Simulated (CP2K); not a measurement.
Runs of CP2K 2026.2 on TiSi. Symmetry: Amm2, No. 38, orthorhombic system. The conventional cell has a = 3.799 Å, b = 3.613 Å, c = 4.279 Å, α = 90.00°, β = 90.00°, γ = 90.00°. Ti (site symmetry mm2) is surrounded by 8 Si at 2.62 to 2.90 Å and 4 Ti at 2.80 Å. Si (site symmetry mm2) is surrounded by 8 Ti at 2.62 to 2.90 Å and 4 Si at 2.80 Å. The cell comes from a database or a generator and needn't be the stable form of this composition.

| level | cutoff of the non-local correlation (Ry) | cutoff radius of the dispersion sum (A) | D3 from the s-dftd3 library (D3_REFERENCE_CODE) | gap on the mesh (eV) | pressure (GPa) | largest force (eV/Å) |
| --- | --- | --- | --- | --- | --- | --- |
| r2SCAN+rVV10 | 300 | - | - | none | (b) | 0.05 |
| r2SCAN+D4 | - | 20 | - | none | (a) | 0.05 |
| r2SCAN | - | - | - | none | -1.7 | 0.05 |
| r2SCAN+D3(BJ)+ATM | - | 20 | yes | none | -4.0 | 0.05 |
| r2SCAN+D3(BJ) | - | 20 | yes | none | -4.6 | 0.05 |

Alike in all rows: task single point; potentials or basis POTENTIAL_UZH Ti GTH-SCAN-q12, Si GTH-SCAN-q4; TZVP-MOLOPT-SCAN-GTH basis; no spin polarisation; cell as given; k mesh 7 × 10 × 10; smearing fermi-dirac 0.05 eV.

Problem. Estimate the missing entries.

Solution. (a) -3.0; (b) -2.3.

Caveats: the basis of atomic orbitals isn't converged, which shifts pressures, moduli and gaps; pairwise dispersion overbinds metals, which lowers pressure and volume (some runs).

A gap of «none» marks a metal or a gap under the smearing width.

Run times: 5 timed runs behind this (inputs of 2 atoms) needed 3.4 to 3.8 min of wall time each (median 3.5 min), on one thread of Arm Neoverse V1. Of these: r2SCAN single point, 3.4 min; r2SCAN+D3(BJ) single point, 3.4 min; r2SCAN+D4 single point, 3.5 min. Launch command: `OMP_NUM_THREADS=1 cp2k.psmp -i tisi_scf.inp -o tisi_scf.out`. The times give a sense of scale, and aren't a controlled comparison. The hosts were shared with other jobs.
